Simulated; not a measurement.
**HfRh3 under changes of volume**

One of the cells (14.956 Å³/atom); the others are scaled copies at fixed shape and fractional positions:

```
Hf Rh
1.0
     3.91100    0.00000    0.00000
     0.00000    3.91100    0.00000
     0.00000    0.00000    3.91100
Hf Rh
1 3
Direct
  0.00000 0.00000 0.00000
  0.50000 0.50000 0.00000
  0.50000 0.00000 0.50000
  0.00000 0.50000 0.50000
```

| Item | Value |
| --- | --- |
| Program | unnamed code |
| Functional | PBE |
| Potentials or basis | built-in PAW |
| Cutoff | 420 eV (not typed: the program's choice for these potentials) |
| k mesh | 7 × 7 × 7 |
| Occupations | fermi-dirac, width 0.05 eV |
| Spin | no spin polarisation |

```tsv
volume (Å³/atom)	energy over the lowest point (meV/atom)	pressure (GPa)
14.058	?	?
14.357	50.50	17.4
14.656	23.70	11.6
14.956	7.22	6.3
15.255	0.00	1.6
15.554	1.03	-2.6
15.853	9.49	-6.3
```

Q: What does the run at 14.058 Å³/atom give?

A: Energy over the lowest point 88.86 meV/atom; pressure 24.0 GPa.

Worked out: A Birch-Murnaghan fit of order 3 (a polynomial in V^(-2/3)) to the other rows has its minimum at 15.36 Å³/atom with B0 = V·E''(V) = 218 GPa and B' = 4.7. It gives 88.81 meV/atom at 14.058 Å³/atom, against the run's 88.86, and -dE/dV = 23.9 GPa, against 24.0.

Energies are extrapolated to zero smearing.

Time and hardware: 7 timed runs behind this (PBE single point; inputs of 4 atoms) took 1.9 to 2.6 s of wall time each (median 2.1 s), on 2 threads of Arm Neoverse V1. Launch command: `dft run input.yaml --threads 2 --pin off --max-ram 5120MiB --backend cpu --events-out ev --progress --plain --runs-dir out`. The hosts were shared with other jobs. The program was a development build.
